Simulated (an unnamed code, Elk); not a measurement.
## LaZn by two all-electron programs

```
La Zn
1.0
     3.75622    0.00000    0.00000
     0.00000    3.75622    0.00000
     0.00000    0.00000    3.75622
La Zn
1 1
Direct
  0.00000 0.00000 0.00000
  0.50000 0.50000 0.50000
```

Atoms are numbered in the order listed.

The cell is the one relaxed in the Materials Project (mp-2615), not relaxed further here; entries there can be hypothetical.

No spin–orbit coupling, which matters for the heavy atoms here.

Levels of theory: DFT, PBE, all-electron LAPW, scalar-relativistic (unnamed code); DFT, PBE, all-electron APW+lo, Dirac cores, scalar-relativistic bands (Elk 11.2.3 with local patches).

For LAPW: a Γ-centred 9×9×9 k mesh, Fermi–Dirac smearing of 0.08 eV, basis error target 0.5 meV/atom, no spin polarisation. Elk uses a Γ-centred 8×8×8 k mesh, Fermi–Dirac smearing of 0.0544 eV, R·Kmax = 8 on the mean sphere radius, lmax = 10; local orbitals for empty d or f shells were added to the species files.

Levels are in eV from the Fermi level of each run, named by the unnamed code's filling and matched by band index.

```tsv
quantity	unnamed code	Elk	difference
third level below zero at M (0.500, 0.500, 0.000)	-6.931	-6.874	+0.057
highest filled level at M (0.500, 0.500, 0.000)	-4.202	-4.181	+0.021
lowest empty level at M (0.500, 0.500, 0.000)	0.342	0.358	+0.016
third empty level at M (0.500, 0.500, 0.000)	0.482	0.504	+0.022
third level below zero at R (0.500, 0.500, 0.500)	-2.079	-2.061	+0.018
highest filled level at R (0.500, 0.500, 0.500)	-1.607	-1.586	+0.021
lowest empty level at R (0.500, 0.500, 0.500)	1.871	1.897	+0.026
third level below zero at Γ (0.000, 0.000, 0.000)	-6.029	-6.009	+0.020
highest filled level at Γ (0.000, 0.000, 0.000)	-0.393	-0.376	+0.017
lowest empty level at Γ (0.000, 0.000, 0.000)	1.702	1.723	+0.021
```

How closely do the listed levels (all under 8 eV) agree, and where least?

On average within 24 meV; the largest difference is 57 meV, for the third level below zero at M (0.500, 0.500, 0.000). Mesh, smearing or basis can differ between the runs, so the differences give a measure of numerical error and don't rank the programs.

Wall times with 2 atoms in the input: unnamed code, 13 s on one thread (processor not recorded). Some hosts were shared with other jobs. The unnamed code was a development build.
